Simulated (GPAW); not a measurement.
Runs of GPAW 26.7.0 on BiO. It takes space group R3m (No. 160, trigonal). Conventional cell: a = 4.000 Å, b = 4.000 Å, c = 9.367 Å, α = 90.00°, β = 90.00°, γ = 120.00°. Bi (site symmetry 3m) has 4 O at 2.41 to 2.44 Å as nearest neighbours. O (site symmetry 3m) is surrounded by 4 Bi at 2.41 to 2.44 Å. The cell comes from a database or a generator and needn't be the stable form of this composition.

```csv
task,level,potentials or basis,cell,k mesh,cutoff (eV),smearing,optimizer,fmax,max steps,convergence,band path,gap on the mesh (eV),pressure (GPa),relaxed volume (Å³/atom),largest force (eV/Å)
relaxation of cell and atoms,PBEsol,"PAW data sets generated in the run's folder for this functional, pw",relaxed,6 × 6 × 6,800,fermi-dirac 0.05 eV,BFGS,0.02 eV/Å,60,density=1e-05 forces=0.0001,-,none,-0.1,20.85,0.01
band structure,LDA,"the program's PAW data sets (release 1.2.1) made for this functional, pw",as given,7 × 7 × 7,800,fermi-dirac 0.05 eV,-,-,-,-,"GLB1,BZGX,QFP1Z,LP",-,-5.4,-,0.02
relaxation of cell and atoms,PBEsol+D3,"PAW data sets generated in the run's folder for this functional, pw",relaxed,6 × 6 × 6,800,fermi-dirac 0.05 eV,BFGS,0.02 eV/Å,60,density=1e-05 forces=0.0001,-,none,-0.1,20.66,0.01
single point,PBEsol,"PAW data sets generated in the run's folder for this functional, pw",as given,8 × 8 × 8,800,fermi-dirac 0.05 eV,-,-,-,-,-,none,(a),-,(b)
single point,PBE,"GPAW PAW data sets (gpaw-data 1.2.1), pw",as given,8 × 8 × 8,800,gaussian 0.02 eV,-,-,-,-,-,none,0.2,-,0.01
single point,PBE,"GPAW PAW data sets (gpaw-data 1.2.1), pw",as given,8 × 8 × 8,800,fermi-dirac 0.05 eV,-,-,-,-,-,none,0.2,-,0.01
```

Alike in all rows: no spin polarisation.

**Question.** Estimate the missing entries.

**Answer.** (a) -3.2; (b) 0.03.

Caveats: spin-orbit coupling is left out, which moves the levels of the heavy elements; an odd number of electrons without spin polarisation forces a metal; a magnetic or distorted state may lie lower; the real-space grid changes only in steps as the cell moves (some runs); pairwise dispersion overbinds metals, which lowers pressure and volume (some runs).

A k mesh can miss the band edges, and the runs leave out spin-orbit coupling on Bi.

A gap of «none» marks a metal or a gap under the smearing width.

Not every run made on this cell is shown here.

Wall times with 2 atoms in the input: PBE single point (2 runs), 46 to 49 s each; PBEsol single point, 50 s; LDA band structure, 87 s; PBEsol+D3 cell relaxation, 1.8 min; PBEsol cell relaxation, 2.3 min. They ran on one thread of various AMD EPYC and Arm Neoverse processors. This isn't a like-for-like benchmark. The hosts were shared with other jobs, which can slow a run.
